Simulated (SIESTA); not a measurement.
**NdAs in SIESTA: convergence with Tolerance**

Input of the first run (Tolerance 0.1); the others differ in this setting and in those tied to it:

The input NdAs.fdf:

```
SystemName                      NdAs
SystemLabel                     NdAs
NumberOfSpecies                 2
NumberOfAtoms                   2
%block ChemicalSpeciesLabel
  1  60 Nd
  2  33 As
%endblock ChemicalSpeciesLabel

LatticeConstant                 1.0 Ang
%block LatticeVectors
     0.0000000000     2.9790000000     2.9790000000
     2.9790000000     0.0000000000     2.9790000000
     2.9790000000     2.9790000000     0.0000000000
%endblock LatticeVectors
AtomicCoordinatesFormat         Fractional
%block AtomicCoordinatesAndAtomicSpecies
     0.0051340000     0.0041370000    -0.0036360000  1  Nd
     0.5075160000     0.5025700000     0.4978260000  2  As
%endblock AtomicCoordinatesAndAtomicSpecies

%block kgrid.MonkhorstPack
    6   0   0  0.0
    0   6   0  0.0
    0   0   6  0.0
%endblock kgrid.MonkhorstPack
XC.Functional                   GGA
XC.Authors                      PBE
PAO.BasisSize                   DZP
PAO.EnergyShift                 0.002 Ry
Mesh.Cutoff                     800 Ry
Spin                            polarized
%block DM.InitSpin
    1   3.000
    2   0.000
%endblock DM.InitSpin
OccupationFunction              FD
ElectronicTemperature           0.05 eV
MaxSCFIterations                200
SCF.MustConverge                false
SCF.Mixer.Method                Pulay
SCF.Mixer.Weight                0.1
SCF.Mixer.History               10
SCF.DM.Tolerance                1.0e-01
SCF.H.Tolerance                 1.0e+00 eV
WriteForces                     true
Charge.Mulliken                 end
%block SyntheticAtoms
  1
  6 6 5 5
  2.0 0.0 1.0 0.0
%endblock SyntheticAtoms
%block PAO.Basis
  Nd 5
  n=5 0 1
    4.073
  n=6 0 2
    9.500 0.000
  n=5 1 1
    4.849
  n=6 1 1
    9.500
  n=5 2 2
    8.844 0.000
%endblock PAO.Basis
```

Potentials or basis: PseudoDojo 0.4 standard with PseudoDojo 3+ lanthanides (4f in the core) (PBE files), DZP (energy shift 0.002 Ry; radii capped at 9.5 bohr).

Run with:

```sh
$ siesta < NdAs.fdf > NdAs.out 2>&1
```

The cell isn't the ideal one: atoms moved at random, drawn with an rms of 0.05 Å.

Hardware: 1 thread of Arm Neoverse V1, on a shared host.

The values tried are 0.1, 0.01, 0.001, 0.0001, 1e-05, 1e-06, loosest first. From which on does the energy stay within 1 meV/atom of the tightest run that finished?

From 0.01 on.

| Tolerance | energy less the tightest run, at zero smearing (meV/atom) | pressure (GPa) | largest force (eV/Å) | largest site moment (μB) | SCF cycles | CPU time (s) | peak memory (GiB) |
| --- | --- | --- | --- | --- | --- | --- | --- |
| 0.1 | 3.65 | 3.59 | 0.059 | 0.08 | 3 | 60 | 0.37 |
| 0.01 | 0.03 | 3.44 | 0.057 | 0.01 | 7 | 92 | 0.37 |
| 0.001 | 0.00 | 3.44 | 0.056 | 0.00 | 11 | 120 | 0.38 |
| 0.0001 | 0.00 | 3.44 | 0.056 | 0.00 | 13 | 140 | 0.38 |
| 1e-05 | 0.00 | 3.44 | 0.056 | 0.00 | 15 | 160 | 0.38 |
| 1e-06 | 0.00 | 3.44 | 0.056 | 0.00 | 16 | 160 | 0.38 |

Against the tightest run, the pressure stays within 0.1 GPa from 0.01 on; the largest force stays within 0.005 eV/Å from 0.1 on; the largest site moment stays within 0.02 μB from 0.01 on. The tightest run that finished is the yardstick and may itself not be fully converged.

Caveat, for the tightest run too: the magnetic or orbital state may not be the lowest; semicore shells carry a single zeta, which can move pressures by several GPa and volumes by a few percent; the basis of atomic orbitals isn't converged, which shifts pressures, moduli and gaps. The state reached can hang on the start; a lower one may exist.
